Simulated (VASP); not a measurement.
# BAs: energy and pressure at two fixed cells

BAs, R3m (no. 160), 2 atoms in the cell. LDA (Hedin-Lundqvist); PAW potentials As, B (LDA set).

The cell is changed on purpose: last atom moved by 0.05 Å along a1+a2+a3.

Second cell: the displaced cell, volume scaled by 1.03.

## Input

INCAR:
```
PREC = Accurate
ENCUT = 1200
EDIFF = 1E-8
ISMEAR = 0
SIGMA = 0.02
LREAL = F
LASPH = T
GGA_COMPAT = F
ALGO = Normal
NELM = 150
ISIF = 2
LWAVE = F
LCHARG = F
GGA = HL
NBANDS = 11
KPAR = 2
ADDGRID = T
```

KPOINTS:
```
Automatic mesh
0
Gamma
  12 12 12
  0 0 0
```

POSCAR.step1:
```
BAs
1.0
    0.0000000000      2.4121500529      2.4121500529
    2.4121500529      0.0000000000      2.4121500529
    2.4121500529      2.4121500529      0.0000000000
As B
1 1
Direct
    0.7500000000      0.7500000000      0.7500000000
    0.0060430200      0.0060430200      0.0060430200
```

POSCAR.step2:
```
BAs
1.0
    0.0000000000      2.3885000000      2.3885000000
    2.3885000000      0.0000000000      2.3885000000
    2.3885000000      2.3885000000      0.0000000000
As B
1 1
Direct
    0.7500000000      0.7500000000      0.7500000000
    0.0060430200      0.0060430200      0.0060430200
```

Commands (each step's output is kept before the next begins):
```
cat potpaw_LDA.64/As/POTCAR potpaw_LDA.64/B/POTCAR > POTCAR
cp POSCAR.step1 POSCAR
mpirun -np 2 vasp_std > vasp.out
rm WAVECAR CHG
cp POSCAR.step2 POSCAR
mpirun -np 2 vasp_std > vasp.out
```

## Result

- Energy of the cell in POSCAR.step1 less that of the cell in POSCAR.step2 (eV/atom): 0.0120
- Pressure on the cell in POSCAR.step2 (GPa): -2.8
- Gap of the cell in POSCAR.step2 on the mesh (eV): 0.70

POSCAR.step1 is the displaced cell, volume scaled by 1.03; POSCAR.step2 is the given cell with its last atom moved by 0.05 A along a1+a2+a3, and the other values belong to it.

Limits: One atom is displaced by 0.05 Å on purpose; pressure, forces and gap belong to that cell (POSCAR.step2), and the energy difference is that of POSCAR.step1 less this one; the gap is that of the mesh's own k points, so odd and even meshes can disagree.

VASP 6.6.1 took 148 s on 2 cores (Intel Xeon Platinum 8259CL @ 2.50GHz (Skylake/Cascade Lake)), a shared host.
